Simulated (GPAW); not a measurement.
Set up this calculation in GPAW 26.7.0, as an ASE script.

| Property | Result |
| --- | --- |
| Task | band structure |
| Functional | TPSS |
| Potentials or basis | GPAW PAW data sets (gpaw-data 1.2.1) |
| Cutoff | 800 eV |
| Basis | pw |
| k mesh | 10 × 10 × 10 |
| Occupations | fermi-dirac, width 0.05 eV |
| Spin | no spin polarisation |
| Eigensolver | davidson |
| Maxiter | 150 |
| Band path | GXWKGLUWLK,UX |
| Band points | 80 |

The structure of SiC (Moissanite 3C) lies in POSCAR:

```
SiC
1.0
    0.0000000000      2.1790000000      2.1790000000
    2.1790000000      0.0000000000      2.1790000000
    2.1790000000      2.1790000000      0.0000000000
Si C
1 1
Direct
    0.0000000000      0.0000000000      0.0000000000
    0.7500000000      0.7500000000      0.7500000000
```

One way to write it, as run:

run.py

```python
from ase.dft.bandgap import bandgap
from ase.io import read, write
from ase.units import GPa
from gpaw import GPAW, PW

atoms = read('POSCAR')

calc = GPAW(mode=PW(800),
            xc='MGGA_X_TPSS+MGGA_C_TPSS',
            kpts={'size': (10, 10, 10), 'gamma': True},
            occupations={'name': 'fermi-dirac', 'width': 0.05},
            nbands=11,
            convergence={'density': 1e-05, 'energy': 1e-05},
            eigensolver='davidson',
            maxiter=150,
            txt='gpaw.txt')
atoms.calc = calc
energy = atoms.get_potential_energy()
forces = atoms.get_forces()
stress = atoms.get_stress()
calc.write('gs.gpw')
write('result.traj', atoms)
print(f'Energy: {energy:.6f} eV')
print('Forces (eV/A):')
print(forces.round(4))
print('Stress (GPa):', (stress / GPa).round(3))
print('Fermi level:', round(calc.get_fermi_level(), 4), 'eV')
print(f'Gap: {bandgap(calc)[0]:.4f} eV, direct: {bandgap(calc, direct=True)[0]:.4f} eV')

path = atoms.cell.bandpath('GXWKGLUWLK,UX', npoints=80, eps=1e-4)
bs_calc = calc.fixed_density(kpts=path, symmetry='off', nbands=19,
                             convergence={'bands': 'CBM+6.0', 'eigenstates': 1e-6}, txt='bands.txt')
bs = bs_calc.band_structure()
bs.write('bs.json')
print(f'Gap on the path: {bandgap(bs_calc)[0]:.4f} eV')
```

Potentials or basis: GPAW PAW data sets (gpaw-data 1.2.1), pw.

The run is started by

```bash
$ OMP_NUM_THREADS=1 python run.py
```

Results of the run:

```yaml
Pressure: 2.7 GPa
Band_gap_on_the_k_mesh: 1.32 eV, indirect (least direct gap 4.54 eV)
Band_gap_along_the_path: 1.32 eV, indirect (least direct gap 4.54 eV)
```

Caveat: the PAW data sets were made with another functional, which shifts forces and pressure a little.

Wall time 110 s on 1 thread of Intel(R) Xeon(R) Platinum 8488C (Sapphire Rapids), with other jobs on the host, peak memory 0.26 GiB.
